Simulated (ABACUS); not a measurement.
# HfZrC2 (P4/mmm) in ABACUS: reference runs, part 2 of 2

ABACUS 3.10.1.

## Step 3: Single point, PBE (atoms moved at random, drawn with an rms of 0.05 Å)

The input, INPUT:

```
INPUT_PARAMETERS
suffix              HfZrC2
calculation         scf
basis_type          pw
pseudo_dir          ./
symmetry            1
dft_functional      pbe
ecutwfc             82
pseudo_rcut         10
nspin               1
nbands              20
ks_solver           dav
smearing_method     fd
smearing_sigma      0.00367493
scf_thr             1e-08
scf_nmax            100
mixing_type         broyden
mixing_beta         0.7
cal_force           1
cal_stress          1
kpar                4
```

The input, STRU:

```
ATOMIC_SPECIES
Hf 178.4900 Hf.upf
Zr 91.2240 Zr.upf
C 12.0110 C.upf

LATTICE_CONSTANT
1.8897261246

LATTICE_VECTORS
3.3062983200 0.0000000000 0.0000000000
0.0000000000 3.3062983200 0.0000000000
0.0000000000 0.0000000000 4.6678928000

ATOMIC_POSITIONS
Direct

Hf
0.0
1
0.0106520000 -0.0020330000 0.0021560000 1 1 1

Zr
0.0
1
0.5068690000 0.5088940000 0.4889590000 1 1 1

C
0.0
2
0.4978390000 0.5139460000 0.0017910000 1 1 1
0.0037050000 -0.0014360000 0.4978450000 1 1 1
```

The input, KPT:

```
K_POINTS
0
Gamma
8 8 6 0 0 0
```

Potentials or basis: PseudoDojo NC SR 0.4.1 PBE standard, plane waves.

Command:

```sh
$ OMP_NUM_THREADS=1 mpirun -np 4 abacus > log
```

running log:

```text
ABACUS v3.10.1

               Atomic-orbital Based Ab-initio Computation at UStc

 ------------------------------------------------------------------------------------

 READING GENERAL INFORMATION
                           global_out_dir = OUT.HfZrC2/
                           global_in_card = INPUT
                               pseudo_dir = ./
                              orbital_dir =
                                    DSIZE = 4
                                    GSIZE = 1

 READING UNITCELL INFORMATION
                                    ntype = 3
                  lattice constant (Bohr) = 1.88973
              lattice constant (Angstrom) = 1

 READING ATOM TYPE 1
                               atom label = Hf
                      L=0, number of zeta = 1
                      L=1, number of zeta = 1
                      L=2, number of zeta = 1
             number of atom for this type = 1

 READING ATOM TYPE 2
                               atom label = Zr
                      L=0, number of zeta = 1
                      L=1, number of zeta = 1
                      L=2, number of zeta = 1
             number of atom for this type = 1

 READING ATOM TYPE 3
                               atom label = C
                      L=0, number of zeta = 1
                      L=1, number of zeta = 1
                      L=2, number of zeta = 1
             number of atom for this type = 2

                        TOTAL ATOM NUMBER = 4
DIRECT COORDINATES
    atom                   x                   y                   z     mag                  vx                  vy                  vz
taud_Hf1            0.0106520000        0.9979670000        0.0021560000  0.0000        0.0000000000        0.0000000000        0.0000000000
taud_Zr1            0.5068690000        0.5088940000        0.4889590000  0.0000        0.0000000000        0.0000000000        0.0000000000
taud_C1            0.4978390000        0.5139460000        0.0017910000  0.0000        0.0000000000        0.0000000000        0.0000000000
taud_C2            0.0037050000        0.9985640000        0.4978450000  0.0000        0.0000000000        0.0000000000        0.0000000000
[... 259 lines left out ...]

 -------------------------------------------
 SELF-CONSISTENT
 -------------------------------------------
                                 init_chg = atomic

 PW ALGORITHM --------------- ION=   1  ELEC=   1--------------------------------

 Density error is 1.17634986224
                          Error Threshold = 0.01
----------------------------------------------------------
     Energy           Rydberg                 eV
----------------------------------------------------------
 E_KohnSham     -237.8984772643      -3236.7748363182
 E_Harris       -240.5092824580      -3272.2966633196
 E_Fermi        1.0414710257         14.1699402510
----------------------------------------------------------
[... 99 lines left out ...]
 Density error is 1.38191334212e-09
                          Error Threshold = 1.07596135169e-10
----------------------------------------------------------
     Energy           Rydberg                 eV
----------------------------------------------------------
 E_KohnSham     -238.4237430616      -3243.9214441251
 E_KS(sigma->0) -238.4235906480      -3243.9193704320
 E_Harris       -238.4238172981      -3243.9224541648
 E_band         -10.0584009794       -136.8515660888
 E_one_elec     -17.2725214107       -235.0047100126
 E_Hartree      25.7961681883        350.9748739270
 E_xc           -57.2323875009       -778.6865801562
 E_Ewald        -189.7146975111      -2581.2008804971
 E_entropy(-TS) -0.0003048271        -0.0041473861
 E_descf        0.0000000000         0.0000000000
 E_exx          0.0000000000         0.0000000000
 E_Fermi        1.1167913669         15.1947260671
----------------------------------------------------------

 charge density convergence is achieved
 final etot is -3243.9214441 eV
 EFERMI = 15.194726067 eV

 STATE ENERGY(eV) AND OCCUPATIONS    NSPIN == 1
 1/49 kpoint (Cartesian) = 0.0000 0.0000 0.0000 (4293 pws)
       1       -45.8785     0.00520833
       2       -32.7953     0.00520833
       3       -14.6501     0.00520833
       4       -14.4649     0.00520833
       5       -14.4636     0.00520833
       6       -10.9415     0.00520833
[... 122 lines left out ...]
      19        17.2887    6.76266e-21
      20        17.3032    5.05103e-21

[... levels at 43 further k points ...]

------------------------------------------------------------------------------------------
 TOTAL-FORCE (eV/Angstrom)
------------------------------------------------------------------------------------------
                       Hf1        -0.2872427616         0.3528070698        -0.5754451120
                       Zr1        -0.0978146444        -0.2513942453         0.8905630249
                        C1         0.2831596238        -0.3194023043        -0.2738222596
                        C2         0.1018977821         0.2179894798        -0.0412956533
------------------------------------------------------------------------------------------

----------------------------------------------------------------
 TOTAL-STRESS (KBAR)
----------------------------------------------------------------
        16.2210926784        -2.9722196537         0.9758237243
        -2.9722196537        15.2089560296        -1.4505087374
         0.9758237243        -1.4505087374        19.6362002995
----------------------------------------------------------------
 TOTAL-PRESSURE: 17.022083 KBAR

 --------------------------------------------
 !FINAL_ETOT_IS -3243.9214441250728669 eV
 --------------------------------------------
```

stdout:

```text
96
                              ABACUS v3.10.1

               Atomic-orbital Based Ab-initio Computation at UStc

%%%%%%%%%%%%%%%%%%%%%%%%%%%%%%%%%%%%%%%%%%%%%%%%%%%%%%%%%%%%%%%%%%%%%%%%%%%%%%%%%%%%%%%%%%%%%%%%%%%%%%%%%
[... 39 lines left out ...]
 TOTAL-STRESS (KBAR)
----------------------------------------------------------------
        16.2210926784        -2.9722196537         0.9758237243
        -2.9722196537        15.2089560296        -1.4505087374
         0.9758237243        -1.4505087374        19.6362002995
----------------------------------------------------------------
 TOTAL-PRESSURE: 17.022083 KBAR
```

It took 3 min on 4 MPI ranks of Intel Xeon Platinum 8175M at 2.50GHz (Skylake/Cascade Lake), shared host; peak memory 0.72 GiB.

What came out:

| Quantity | Value |
| --- | --- |
| Free energy | -3243.9214 eV |
| Pressure | 1.7 GPa |
| Largest force | 0.931 eV/Å |
| Band gap on the k mesh | none (metal or under the smearing width) |

Forces on the atoms (eV/Å):
```
Hf  -0.287  0.353 -0.575
Zr  -0.098 -0.251  0.891
C    0.283 -0.319 -0.274
C    0.102  0.218 -0.041
```

Stress tensor (GPa, compression positive):
```
 1.62 -0.30  0.10
-0.30  1.52 -0.15
 0.10 -0.15  1.96
```

Levels at points of the mesh, in eV from the Fermi level:
```
           k point  band 13  band 14  band 15  band 16  band 17  band 18  band 19  band 20
(0.00, 0.00, 0.00)    -0.07    -0.01     0.85     0.93     0.96     1.29     1.37     1.46
(0.50, 0.00, 0.00)    -2.61    -2.52    -2.46    -2.18     3.22     3.73     4.40     4.58
(0.00, 0.50, 0.00)    -2.62    -2.53    -2.46    -2.17     3.19     3.75     4.37     4.61
(0.50, 0.50, 0.00)    -1.77    -1.75    -0.11     0.02     0.02     0.18     4.69     5.06
(0.00, 0.00, 0.50)    -0.88    -0.69    -0.48    -0.32    -0.21    -0.02     3.61     4.17
(0.50, 0.00, 0.50)    -2.98    -2.97    -2.91    -2.90     4.63     4.72     4.89     5.25
(0.00, 0.50, 0.50)    -2.98    -2.98    -2.92    -2.90     4.63     4.72     4.88     5.25
(0.50, 0.50, 0.50)    -2.69    -2.68    -2.31    -2.27     3.25     3.26     3.81     3.81
```

Caveat: there are fewer bands than atomic start orbitals, so a level may be missed at k points of high symmetry.
